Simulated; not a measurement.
The system is IrO2.

```
Ir O
1.0
     4.90337    0.00000    0.00000
     0.00000    4.90337    0.00000
     0.00000    0.00000    4.90337
Ir O
4 8
Cartesian
  0.0000 0.0000 0.0000
  0.0000 2.4517 2.4517
  2.4517 0.0000 2.4517
  2.4517 2.4517 0.0000
  1.7155 1.7155 1.7155
  3.1879 4.1672 0.7362
  0.7362 3.1879 4.1672
  4.1672 0.7362 3.1879
  3.1879 3.1879 3.1879
  1.7155 0.7362 4.1672
  4.1672 1.7155 0.7362
  0.7362 4.1672 1.7155
```

Measurements of this composition are mostly on another form, of space group No. 136.

```yaml
Program: an electronic-structure code
Task: relaxation of cell and atoms
Functional: BLYP
Dispersion: D3(BJ)
Potentials_or_basis: built-in PAW
Cutoff: "420 eV (not typed: the program's choice for these potentials)"
k_mesh: 6 × 6 × 6
Occupations: fermi-dirac, width 0.05 eV
Spin: no spin polarisation
```

At the start: volume 9.82 Å³/atom.

Task: How do energy, volume and symmetry change on relaxing?

Result: It ends after 5 steps and the volume is 10.00 Å³/atom (+1.8 %); space group Pa-3 (No. 205, to 0.05 Å).

The path:
| step | energy change (eV) | largest force (eV/Å) | volume (Å³) |
| --- | --- | --- | --- |
| 1 | 0.0000 | 0.0267 | 117.89 |
| 2 | -0.0208 | 0.0148 | 119.97 |
| 3 | -0.0359 | 0.0147 | 119.97 |
| 4 | -0.0358 | 0.0009 | 120.02 |
| 5 | -0.0358 | 0.0009 | 120.02 |

Final structure:
```
Ir O
1.0
     4.93270    0.00000    0.00000
     0.00000    4.93270    0.00000
     0.00000    0.00000    4.93270
Ir O
4 8
Cartesian
  0.0000 0.0000 0.0000
  0.0000 2.4663 2.4663
  2.4663 0.0000 2.4663
  2.4663 2.4663 0.0000
  1.7249 1.7249 1.7249
  3.2078 4.1913 0.7414
  0.7414 3.2078 4.1913
  4.1913 0.7414 3.2078
  3.2078 3.2078 3.2078
  1.7249 0.7414 4.1913
  4.1913 1.7249 0.7414
  0.7414 4.1913 1.7249
```

Caveat: the plane-wave basis is chosen anew once the cell has moved, so the energies of steps on either side of that aren't comparable; the pressure holds a Pulay correction of +1.0 GPa for the finite cutoff; pairwise dispersion overbinds metals, which lowers pressure and volume; the PAW data sets come from PBE, with cores solved anew for the run's functional, which leaves a small shift of forces and pressure.

A run of the BLYP+D3(BJ) cell relaxation behind this (12 atoms in its input) took 19 s on 4 threads of Arm Neoverse V1, with a peak memory of 0.58 GiB. Launch command: `dft run input.yaml --threads 4 --pin off --max-ram 11264MiB --backend cpu --events-out ev --progress --plain --runs-dir out`. The host was shared with other jobs. The program was a development build.
